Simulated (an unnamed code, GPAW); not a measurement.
SnS: GLLB-SC, run from Python

These are simulated results from GPAW 26.7.0, not measurements. The cell began as a measured structure and was relaxed with r2SCAN+rVV10 in plane waves (unnamed code). All runs are without spin polarisation.

It is orthorhombic, Pnma (No. 62); conventional cell a = 11.218 Å, b = 3.962 Å, c = 4.433 Å, 24.63 Å³ an atom. Sn has 3 S at 2.63–2.64 Å; S has 3 Sn at 2.63–2.64 Å.

GLLB-SC is a model potential. Its fundamental gap is the Kohn-Sham gap plus a derivative discontinuity, which the script evaluates at the band edges among the listed k points. Its total energy isn't variational and serves nothing here.

Input script:

```python
import json
from ase import Atoms
from gpaw import GPAW, PW, FermiDirac

atoms = Atoms(['Sn', 'Sn', 'Sn', 'Sn', 'S', 'S', 'S', 'S'],
              cell=[[11.21849, 0.0, 0.0], [0.0, 3.961751, 0.0], [0.0, 0.0, 4.433477]],
              scaled_positions=[[0.119182, 0.25, 0.125811], [0.380818, 0.75, 0.625811], [0.619182, 0.25, 0.374189], [0.880818, 0.75, 0.874189], [0.849499, 0.25, 0.487102], [0.650501, 0.75, 0.987102], [0.349499, 0.25, 0.012898], [0.150501, 0.75, 0.512898]],
              pbc=True)
calc = GPAW(mode=PW(400), xc='GLLBSC', kpts={'size': (2, 4, 4), 'gamma': True},
            occupations=FermiDirac(0.02), maxiter=100, legacy_gpaw=True, txt='gpaw.txt')
atoms.calc = calc
res = {'energy': atoms.get_potential_energy(force_consistent=True)}
res['electrons'] = calc.get_number_of_electrons()
res['k'] = calc.get_ibz_k_points().tolist()
res['levels'] = [calc.get_eigenvalues(kpt=i).tolist() for i in range(len(res['k']))]
points = [[0.0, 0.0, 0.0], [0.5, 0.0, 0.0], [0.5, 0.5, 0.0], [0.0, 0.5, 0.0], [0.0, 0.0, 0.5], [0.5, 0.0, 0.5], [0.5, 0.5, 0.5], [0.0, 0.5, 0.5], [0.0, 0.0, 0.453125], [0.0, 0.324219, 0.0], [0.0, 0.3, 0.0]]
bands = calc.fixed_density(kpts=points, symmetry='off', nbands=round(res['electrons']) // 2 + 6, convergence={'bands': -2}, txt='bands.txt')
res['points'] = [bands.get_eigenvalues(kpt=i).tolist() for i in range(len(points))]
homo, lumo = bands.get_homo_lumo()
potential = calc.hamiltonian.xc.response.calculate_discontinuity_potential(homo, lumo)
res['discontinuity'] = bands.hamiltonian.xc.response.calculate_discontinuity(potential)
json.dump(res, open('results.json', 'w'))
print('free energy (eV):', round(res['energy'], 5))
```

Command: `python run.py`.

The log gpaw.txt, trimmed of paths, versions and times, then the last line on the terminal. An iter line gives the energy in eV and the logarithms of the changes of orbitals (plane waves alone) and density (c: converged):

```
___ ___ ___ _ _ _
 |   |   |_  | | | |

 | | | | | . | | | |

 |__ |  _|___|_____|  26.7.0
 |___|_|

Input parameters:
  kpts: {gamma: True,
         size: (2, 4, 4)}
  maxiter: 100
  mode: {ecut: 400.0,
         name: pw}
  occupations: {fixmagmom: False,
                name: fermi-dirac,
                width: 0.02}
  xc: GLLBSC

System changes: positions, numbers, cell, pbc, initial_charges, initial_magmoms

Initialize ...

species:
  Sn:
    name:    Tin
    Z:       50.0
    valence: 14
    core:    36
    charge:  0.0  # [|e|]
    compensation charges:
      type: gauss
      rc: 0.38  # [Å]
      lmax: 2
    cutoffs:
      filter: 2.23  # [Å]
      core: 2.35  # [Å]
    projectors
    | kind |    occ | energy [eV] | rcut [Å] |

    |------|--------|-------------|----------|

    |   5s |  2.000 |     -11.581 |    1.201 |

    |   5p |  2.000 |      -5.035 |    1.270 |

    |   4d | 10.000 |     -27.256 |    1.185 |

    |    s |        |      15.630 |    1.201 |

    |    p |        |      22.176 |    1.270 |

    |    d |        |      -0.045 |    1.185 |

    Using partial waves for Sn as LCAO basis

  S:
    name:    Sulfur
    Z:       16.0
    valence: 6
    core:    10
    charge:  0.0  # [|e|]
    compensation charges:
      type: gauss
      rc: 0.24  # [Å]
      lmax: 2
    cutoffs:
      filter: 1.77  # [Å]
      core: 1.66  # [Å]
    projectors
    | kind |    occ | energy [eV] | rcut [Å] |

    |------|--------|-------------|----------|

    |   3s |  2.000 |     -20.260 |    0.974 |

    |   3p |  4.000 |     -10.120 |    0.979 |

    |    s |        |       6.952 |    0.974 |

    |    p |        |      17.091 |    0.979 |

    |    d |        |       0.000 |    0.900 |

    Using partial waves for S as LCAO basis

Reference energy: -715101.617463  # eV

Spin-paired calculation

Convergence criteria:
 Maximum [total energy] change in last 3 cyles: 0.0005 eV / valence electron
 Maximum integral of absolute [dens]ity change: 0.0001 electrons / valence electron
 Maximum integral of absolute [eigenst]ate change: 4e-08 eV^2 / valence electron
 Maximum number of scf [iter]ations: 100
 (Square brackets indicate name in SCF output, whereas a 'c' in
 the SCF output indicates the quantity has converged.)

Symmetries present (total): 2

  ( 1  0  0)  (-1  0  0)
  ( 0  1  0)  ( 0 -1  0)
  ( 0  0  1)  ( 0  0 -1)

32 k-points: 2 x 4 x 4 Monkhorst-Pack grid + [1/4,1/8,1/8]
20 k-points in the irreducible part of the Brillouin zone
       k-points in crystal coordinates                weights
   0:     0.00000000    0.00000000    0.00000000          1/32
   1:     0.00000000    0.00000000    0.25000000          2/32
   2:     0.00000000    0.00000000    0.50000000          1/32
   3:     0.00000000    0.25000000   -0.25000000          2/32
   4:     0.00000000    0.25000000    0.00000000          2/32
   5:     0.00000000    0.25000000    0.25000000          2/32
   6:     0.00000000    0.25000000    0.50000000          2/32
   7:     0.00000000    0.50000000    0.00000000          1/32
   8:     0.00000000    0.50000000    0.25000000          2/32
   9:     0.00000000    0.50000000    0.50000000          1/32
          ...
  19:     0.50000000    0.50000000    0.50000000          1/32

Wave functions: Plane wave expansion
  Cutoff energy: 400.000 eV
  Number of coefficients (min, max): 3542, 3604
  Pulay-stress correction: 0.000000 eV/Ang^3 (de/decut=0.000000)
  Using FFTW library
  ScaLapack parameters: grid=1x1, blocksize=None
  Wavefunction extrapolation:
    Improved wavefunction reuse through dual PAW basis

Occupation numbers: Fermi-Dirac:
  width: 0.0200  # eV

Eigensolver
   Davidson(niter=2)

Densities:
  Coarse grid: 54*20*21 grid
  Fine grid: 108*40*42 grid
  Total Charge: 0.000000

Density mixing:
  Method: separate
  Backend: msr1
  Linear mixing parameter: 0.05
  old densities: 10
  Width of damping distribution: 1.1
  Damping of long wavelength oscillations: 20

Hamiltonian:
  XC and Coulomb potentials evaluated on a 108*40*42 grid
  Using the GLLBSC Exchange-Correlation functional
  External potential:
    NoExternalPotential

XC parameters: GLLBSC functional being used consists of
  -----------------------------------------------------------------------
  | Weight | Module     | Description                                   |

  -----------------------------------------------------------------------
  |  1.000 | SCREENING  | GGA_X_PBE_SOL with 2 nearest neighbor stencil |

  |  1.000 | RESPONSE   | eps=0.0500 eV                                 |

  |  1.000 | XC         | GGA_C_PBE_SOL with 2 nearest neighbor stencil |

  -----------------------------------------------------------------------

Total number of cores used: 1

Number of atoms: 8
Number of atomic orbitals: 52
Number of bands in calculation: 52
Number of valence electrons: 80
Bands to converge: occupied

... initialized

Initializing position-dependent things.

Density initialized from atomic densities
Creating initial wave functions:
  52 bands from LCAO basis set

   .---------------------------.
  /|                 S     Sn  |

 * |         Sn                |

 | |   S                       |

 | |                     S     |

 | .---------------Sn----------.
 |/  Sn    S                  /
 *---------------------------*
Positions:
   0 Sn     1.337042    0.990438    0.557780    ( 0.0000,  0.0000,  0.0000)
   1 Sn     4.272203    2.971313    2.774519    ( 0.0000,  0.0000,  0.0000)
   2 Sn     6.946287    0.990438    1.658958    ( 0.0000,  0.0000,  0.0000)
   3 Sn     9.881448    2.971313    3.875697    ( 0.0000,  0.0000,  0.0000)
   4 S      9.530096    0.990438    2.159556    ( 0.0000,  0.0000,  0.0000)
   5 S      7.297639    2.971313    4.376294    ( 0.0000,  0.0000,  0.0000)
   6 S      3.920851    0.990438    0.057183    ( 0.0000,  0.0000,  0.0000)
   7 S      1.688394    2.971313    2.273921    ( 0.0000,  0.0000,  0.0000)

Unit cell:
           periodic     x           y           z      points  spacing
  1. axis:    yes   11.218490    0.000000    0.000000    54     0.2077
  2. axis:    yes    0.000000    3.961751    0.000000    20     0.1981
  3. axis:    yes    0.000000    0.000000    4.433477    21     0.2111

  Lengths:  11.218490   3.961751   4.433477
  Angles:   90.000000  90.000000  90.000000

Effective grid spacing dv^(1/3) = 0.2056

iter:   1   -43.703092
iter:   2   -42.161564   -0.95  -1.13
iter:   3   -40.183735   -1.73  -1.16
iter:   4   -38.964869   -1.81  -1.46
iter:   5   -39.120744   -2.81  -1.70
iter:   6   -38.616933   -3.06  -1.88
iter:   7   -38.666264   -4.04  -2.40
iter:   8   -38.616224   -3.88  -2.32
iter:   9   -38.623982   -4.96  -2.74
iter:  10   -38.616591c  -4.99  -2.81
iter:  11   -38.606553c  -4.80  -3.03
iter:  12   -38.610213c  -5.89  -3.86
iter:  13   -38.606136c  -6.17  -3.97
iter:  14   -38.606342c  -7.15  -4.26c
iter:  15   -38.606783c  -7.81c -4.85c

Converged after 15 iterations.

Energy contributions relative to reference atoms: (reference = -715101.617463)

Kinetic:       +141.033753
Potential:     -133.344506
External:        +0.000000
XC:             -46.974404
Entropy (-ST):   -0.000000
Local:           +0.678374
SIC:             +0.000000
--------------------------
Free energy:    -38.606783
Extrapolated:   -38.606783

GLLBSC response reference energy: 5.12877 eV (from HOMO)

Showing only first 2 kpts
 Kpt  Band  Eigenvalues  Occupancy
  0    38      4.17926    2.00000
  0    39      4.67267    2.00000
  0    40      6.40977    0.00000
  0    41      8.06151    0.00000

  1    38      4.65127    2.00000
  1    39      4.86321    2.00000
  1    40      6.85724    0.00000
  1    41      6.86931    0.00000

Fermi level: 5.83187

Gap: 1.281 eV
Transition (v -> c):
  (s=0, k=12, n=39, [0.50, 0.00, 0.50]) -> (s=0, k=0, n=40, [0.00, 0.00, 0.00])
Direct/indirect transitions are different
Direct gap: 1.605 eV
Transition at: (s=0, k=4, n=39, [0.00, 0.25, 0.00])

free energy (eV): -38.60678
```

The gap in the log is over the mesh alone; results.json adds the listed points. GLLB-SC gives a gap of 1.41 eV (0.980 eV Kohn-Sham over the listed points plus 0.431 eV discontinuity). On the same cell, plane-wave PBE (unnamed code, 2×6×6 k points and the special points) gives a gap of 0.82 eV and r2SCAN a gap of 1.02 eV; on shared hosts these took about 24 and 52 core-seconds on the 8-atom cell. Spin-orbit coupling, left out in all these runs, can cut or reorder the gap by tenths of an eV, up to about 1 eV with Pb or Bi.

Spin-orbit coupling is left out, which matters wherever the heavy atoms make up the band edges.
